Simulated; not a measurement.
# VO2: the effect of Hubbard term

Crystal: VO2.

```
V O
1.0
     2.51207   -1.53360    0.00000
     2.51207    1.53360    0.00000
    -1.55291    0.00000    4.80323
V O
1 2
Cartesian
  0.0000 0.0000 0.0000
  0.0740 0.0000 3.8374
  3.3972 0.0000 0.9658
```

The cell comes from a database or a generator and needn't be the stable form of this composition.

Alike in all runs:

| Quantity | Value |
| --- | --- |
| Program | unnamed code |
| Task | density of states |
| Functional | PBEsol |
| Potentials or basis | all-electron LAPW, scalar-relativistic |
| Cutoff | 411 eV (chosen from the basis error) |
| Basis error allowed | 0.002 eV/atom |
| k mesh | 10 × 10 × 6 |
| Occupations | fermi-dirac, width 0.05 eV |
| Spin | collinear spin, ferromagnetic start |
| Starting moments | [2.0, 0.0, 0.0] μB |

```tsv
Hubbard term	gap on the mesh (eV)	pressure (GPa)	largest force (eV/Å)
none	none	-13.1	0.80
V d U = 2 eV	0.39	-10.6	0.83
V d U = 4 eV	?	?	?
V d U = 6 eV	1.87	-6.7	0.69
V d U = 8 eV	2.34	-4.3	0.61
```

Question: What does the run with Hubbard term V d U = 4 eV give?

Answer: gap on the mesh 1.28 eV; pressure -8.7 GPa; largest force 0.77 eV/Å.

Worked out: A parabola through the other rows of the pressure, of slope 1.07 GPa per eV there, gives -8.6 GPa, against the run's -8.7. A parabola through the other rows of the largest force, of slope -0.026 eV/Å per eV there, gives 0.78 eV/Å, against the run's 0.77.

Caveats: the density of states is complete only up to the lowest level of the last band computed; the magnetic state may not be the lowest (some runs); U is the effective U less J, on atomic orbitals that reach past the spheres (some runs); semilocal functionals often make such compounds metallic where correlation or magnetic order opens a gap, which also shifts bond lengths (some runs).

A k mesh can miss the band edges.

A gap of «none» marks a metal or a gap under the smearing width.

Timing: 5 timed runs behind this (inputs of 3 atoms) needed 25 s to 4.3 min of wall time each (median 3.5 min), on 4 threads of Intel Xeon Platinum 8488C (Sapphire Rapids). Launch command: `dft run input.yaml --threads 4 --pin off --max-ram 12288MiB --backend cpu --events-out ev --progress --plain --runs-dir out`. The hosts were shared, and the program was a development build.
